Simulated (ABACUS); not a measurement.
**NiBi under changes of volume**

One of the cells (19.252 Å³/atom); the others are scaled copies at fixed shape and fractional positions:

```
Bi Ni
1.0
     4.11794    0.00000    0.00000
    -2.05897    3.56624    0.00000
     0.00000    0.00000    5.24381
Bi Ni
2 2
Cartesian
  2.0590 1.1887 3.9329
  0.0000 2.3775 1.3110
  0.0000 0.0000 0.0000
  0.0000 0.0000 2.6219
```

The cell comes from a database or a generator and needn't be the stable form of this composition.

* Program: ABACUS 3.10.1
* Functional: PBE
* Potentials or basis: PseudoDojo NC SR 0.4.1 PBE standard
* Cutoff: 1333 eV
* Density cutoff: 5333 eV
* Basis: plane waves
* k mesh: 8 × 8 × 5
* Occupations: fermi-dirac, width 0.05 eV
* Spin: collinear spin, ferromagnetic start
* Starting moments: [0.0, 0.0, 1.0, 1.0] μB

```csv
volume (Å³/atom),energy over the lowest point (meV/atom),pressure (GPa)
18.097,58.28,11.1
18.482,35.04,8.3
18.867,?,?
19.252,7.36,3.5
19.637,1.44,1.5
20.022,0.00,-0.3
20.407,2.58,-1.9
```

**Question.** What does the run at 18.867 Å³/atom give?

**Answer.** Energy over the lowest point 18.32 meV/atom; pressure 5.7 GPa.

Worked out: A Birch-Murnaghan fit of order 3 (a polynomial in V^(-2/3)) to the other rows has its minimum at 19.96 Å³/atom with B0 = V·E''(V) = 87 GPa and B' = 5.4 at fixed shape and positions, which overstates the stiffness. It gives 18.33 meV/atom at 18.867 Å³/atom, against the run's 18.32, and -dE/dV = 5.7 GPa, against 5.7.

Energies are extrapolated to zero smearing.

Run times: 7 timed runs behind this (PBE equation of state; inputs of 4 atoms) needed 2.6 to 2.8 min of wall time each (median 2.7 min), on 4 MPI ranks of Intel Xeon Platinum 8488C (Sapphire Rapids). Launch command: `OMP_NUM_THREADS=1 mpirun -np 4 abacus > log`. The hosts were shared with other jobs, which can slow a run.
